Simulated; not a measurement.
The system is CuO.

```
Cu O
1.0
     0.00000   -2.11656   -2.11656
    -2.11656    0.00000   -2.11656
     2.11656    2.11656   -4.23312
Cu O
2 2
Direct
  0.50389 0.47699 0.48801
  0.00389 0.97699 0.98801
  0.74611 0.77301 0.76199
  0.24611 0.27301 0.26199
```

The cell comes from a database or a generator and needn't be the stable form of this composition.

The cell isn't the ideal one: all O atoms moved 0.2 Å in one direction.

Base run:

- Program: an electronic-structure code
- Functional: PBE
- Potentials or basis: built-in PAW
- Cutoff: 420 eV (not typed: the program's choice for these potentials)
- k mesh: 10 × 10 × 6
- Occupations: fermi-dirac, width 0.05 eV
- Spin: no spin polarisation
- Hubbard terms: Cu d U = 2 eV

Its results: band gap on the k mesh none (metal or under the smearing width); pressure 6.4 GPa; largest force 1.264 eV/Å.

Question: The run is repeated on the same cell with these changes: hubbard terms from Cu d U = 2 eV to Cu d U = 5 eV. What comes out?

Answer: Band gap on the k mesh none (metal or under the smearing width); pressure 8.2 GPa; largest force 1.343 eV/Å.

Caveats: the run has no spin polarisation; U without spin polarisation on a metal has little footing; forces of over 1 eV/Å show positions far from the minimum, so gaps and moduli don't describe the material at rest.

Time and hardware: of two timed runs behind this (inputs of 4 atoms), the shorter took 76 s of wall time and the longer 79 s, on 2 threads of Arm Neoverse V2. Launch command: `dft run input.yaml --threads 2 --pin off --max-ram 5632MiB --backend cpu --events-out ev --progress --plain --runs-dir out`. The hosts were shared, so the times are rough. The program was a development build.
